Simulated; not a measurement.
Which heterojunctions confine electrons, which holes?

Plane-wave DFT, PBE, scalar-relativistic PAW potentials, cutoff 420 eV, no spin-orbit coupling; no spin polarisation. Superlattices with the film strained to the substrate's plane and relaxed along the normal; band edges of the two bulk crystals (the film at its strain) lined up by the mean potential in the middle of each layer. Layers are thin, 1 to 2 nm or less, and the interfaces abrupt. Structures: AlP F-43m; GaP F-43m; AlAs F-43m; InP F-43m; GaAs F-43m.

```csv
junction,in-plane strain of the film (%),gap of substrate (eV),gap of strained film (eV),"valence offset, film less substrate (eV)"
GaP on AlP(111),+0.0,1.63,1.58,+0.48
InP on AlAs(111),-3.9,1.50,0.48,+0.38
AlP on GaP(111),-0.0,1.58,1.63,-0.48
GaAs on GaP(111),-4.2,1.58,0.34,+0.68
```

Give the conduction offsets and the type of each junction. Where do the carriers collect, and how well does the step hold electrons at 300 K?

ΔE_c = ΔE_v + E_g(film) − E_g(substrate); electrons go to the lower conduction band and holes to the higher valence band, and the share of electrons with enough energy to cross goes as exp(−|ΔE_c|/k_BT).
| junction | ΔE_c (eV) | type | electrons in | holes in | Boltzmann factor |
| --- | --- | --- | --- | --- | --- |
| GaP on AlP(111) | +0.43 | II | AlP | GaP | 10^-7 |
| InP on AlAs(111) | -0.64 | I | InP | InP | 10^-11 |
| AlP on GaP(111) | -0.43 | II | AlP | GaP | 10^-7 |
| GaAs on GaP(111) | -0.56 | I | GaAs | GaAs | 10^-9 |

Type I suits wells and lasers, and a large ΔE_c a high-mobility channel under a barrier; type II parts electrons from holes, as in detectors and tunnel transistors, and type III makes tunnel junctions. ΔE_c runs between the lowest conduction minima, which may lie in different valleys. The types are those of the bulk band edges: in layers a few nm thin, confinement lifts the levels of light carriers most and can change the type. Films strained by over 2 % stay coherent for a few nm at most, then relax through dislocations or islands, and their offsets change. Strained (111) layers of zinc-blende crystals carry piezoelectric fields that tilt the bands, and the two interfaces of a (111) stack differ, most where film and substrate share no element; the offsets are means over both. Valence offsets from semilocal functionals are as a rule good to a tenth or two of an eV between like compounds; conduction offsets inherit the difference of two gap errors and are less sure. Each 0.1 eV moves the Boltzmann factor fifty-fold, so measured gaps should replace these before a design rests on them.

Spin-orbit coupling, left out, lifts the valence edge by up to about 0.1 eV in Ge, arsenides and selenides and 0.3 eV in antimonides and tellurides, which moves their offsets against lighter partners.

Cost: about 33 core-minutes for the runs cited, on Intel Xeon Platinum 8488C (Sapphire Rapids), Intel Xeon Processor @ 2.70GHz, Oxide Virtual Turin-like Processor (Zen 5) and other processors (shared hosts).